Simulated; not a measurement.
The system is MnIr.

```
CELL_PARAMETERS angstrom
1.32460 0.76476 4.23986
-1.32460 0.76476 4.23986
0.00000 -1.52951 4.23986
ATOMIC_POSITIONS crystal
Ir 0.00000 0.00000 0.00000
Mn 0.50000 0.50000 0.50000
```

The cell comes from a database or a generator and needn't be the stable form of this composition.

Alike in all runs: program unnamed; functional PBEsol; potentials or basis built-in PAW; cutoff 420 eV (not typed: the program's choice for these potentials); k mesh 10 × 10 × 10; occupations fermi-dirac, width 0.05 eV.

The same cell was started in several ways:

```tsv
start	free energy over the lowest (meV/atom)	net moment (μB)	site or absolute moments (μB)	gap
collinear spin, ferromagnetic start of up to 2.96 μB; fixed moment 3.4	155.0	3.40	Ir +0.22; Mn +3.03	-
collinear spin, ferromagnetic start of up to 5.04 μB; fixed moment 5.8	1059.6	5.80	Ir +1.34; Mn +3.98	-
collinear spin, ferromagnetic start of up to 2 μB; fixed moment 2.3	47.5	2.30	Ir +0.08; Mn +2.15	-
collinear spin, ferromagnetic start of up to 4 μB; fixed moment 4.6	450.5	4.60	Ir +0.67; Mn +3.64	-
collinear spin, ferromagnetic start of up to 0.96 μB; fixed moment 1.1	0.0	1.10	Ir -0.05; Mn +1.13	-
collinear spin, program default start; fixed moment 0	19.9	0.00	-	-
collinear spin, ferromagnetic start of up to 6 μB; fixed moment 6.9	2132.9	6.90	Ir +1.84; Mn +4.33	-
collinear spin, ferromagnetic start of up to 8 μB; fixed moment 9.2	6736.9	9.20	Ir +2.86; Mn +4.91	-
```

All polarised runs hold their moment fixed, so the table maps the energy against it. A still lower state may exist.

Caveats: the total moment is fixed, so each spin has its own Fermi level.

Timing: 8 timed runs behind this (PBEsol single point; inputs of 2 atoms) took 8.5 to 13 s of wall time each (median 12 s), on 2 threads of Intel Xeon at 2.5 GHz (Skylake/Cascade Lake). Launch command: `dft run input.yaml --threads 2 --pin off --max-ram 5632MiB --backend cpu --events-out ev --progress --plain --runs-dir out`. The hosts were shared with other jobs. The program was a development build.
